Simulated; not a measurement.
The cell is IF7 (Aea2) from a database of computed structures; cell and atoms were relaxed with r2SCAN+rVV10. It is orthorhombic, Aea2 (No. 41); conventional cell a = 8.795 Å, b = 8.452 Å, c = 5.930 Å, 13.77 Å³ an atom. I has 7 F at 1.82–1.88 Å; F has 1 I at 1.87 Å; F has 1 I at 1.88 Å; F has 1 I at 1.82 Å.

```cif
data_structure
_symmetry_space_group_name_H-M 'Aea2'
_symmetry_Int_Tables_number 41
_cell_length_a 8.7945
_cell_length_b 8.4518
_cell_length_c 5.9300
_cell_angle_alpha 90.000
_cell_angle_beta 90.000
_cell_angle_gamma 90.000
_cell_volume 440.77
loop_
_atom_site_label
_atom_site_type_symbol
_atom_site_symmetry_multiplicity
_atom_site_Wyckoff_symbol
_atom_site_fract_x
_atom_site_fract_y
_atom_site_fract_z
_atom_site_occupancy
I1 I 4 a 0.00000 0.00000 0.36719 1
F1 F 8 b 0.10432 0.81747 0.27654 1
F2 F 8 b 0.60047 0.07998 0.12226 1
F3 F 8 b 0.66764 0.87364 0.85573 1
F4 F 4 a 0.00000 0.00000 0.05194 1
```

The questions ask for values computed with a PAW code on this geometry. Calculated for a static, non-magnetic cell.

Given (4×6×6 mesh): With r2SCAN the valence top lies at k = (0.479, -0.104, -0.354) and the conduction bottom at Γ, 2.69 eV higher; the smallest vertical gap, at Γ, is 2.77 eV.

**Question.** How does the gap change from r2SCAN to PBE+SOC (4×6×6)?

**Answer.** The PBE+SOC gap is indirect, 2.03 eV (k = (0.479, -0.104, -0.354) to Γ), below the direct gap of 2.12 eV at Γ. The gap differs by -0.66 eV from r2SCAN's.

**Question.** Estimate the gap with HSE06 on 2×4×4.

**Answer.** The HSE06 gap is indirect, 4.24 eV (k = (0.479, -0.104, -0.354) to Γ), below the direct gap of 4.33 eV at Γ. The gap differs by +1.55 eV from r2SCAN's.

**Question.** What does PBE0 give for the gap (2×4×4 mesh)?

**Answer.** PBE0 gives an indirect gap of 5.02 eV, from k = (0.479, -0.104, -0.354) to Γ; the least direct gap is 5.12 eV at Γ. The gap differs by +2.33 eV from r2SCAN's.

**Question.** What are ε∞ and the Born charges with r2SCAN?

**Answer.** ε∞: 2.07, 2.09 and 2.11 along x, y and z. Born charges, averaged over directions: I +4.65, F -0.68 to -0.65 e. The program notes that the ground state's band table doesn't vouch for all the bands that the response reads.

Only the levels marked +SOC include spin-orbit coupling.

Where an edge lies off the special points, it is a point of the mesh or the k point where a search put PBE's edge or least direct gap, reused for the other functionals, whose own edges may lie a little apart.

Coordinates of k points refer to the reciprocal vectors of the primitive cell of the runs.

The meshes of the hybrids are coarse, so their gaps aren't converged to the digits shown.

PBE's own run along the path (2.02 eV) came before the search for the edges and missed one, so it isn't listed.

Timing: 8 timed runs behind this (inputs of 16 atoms) took 10 s to 2.4 min of wall time each (median 82 s), on one NVIDIA H100 GPU, with one thread of AMD EPYC 7R13 (Zen 3). Of these: r2SCAN single point, 10 s; r2SCAN+rVV10 relaxation, 71 s; PBE band structure, 78 s; PBE0 single point, 2.1 min; HSE06 single point, 2.4 min. The times give a sense of scale, and aren't a controlled comparison. The hosts were shared with other jobs. The program was a development build.
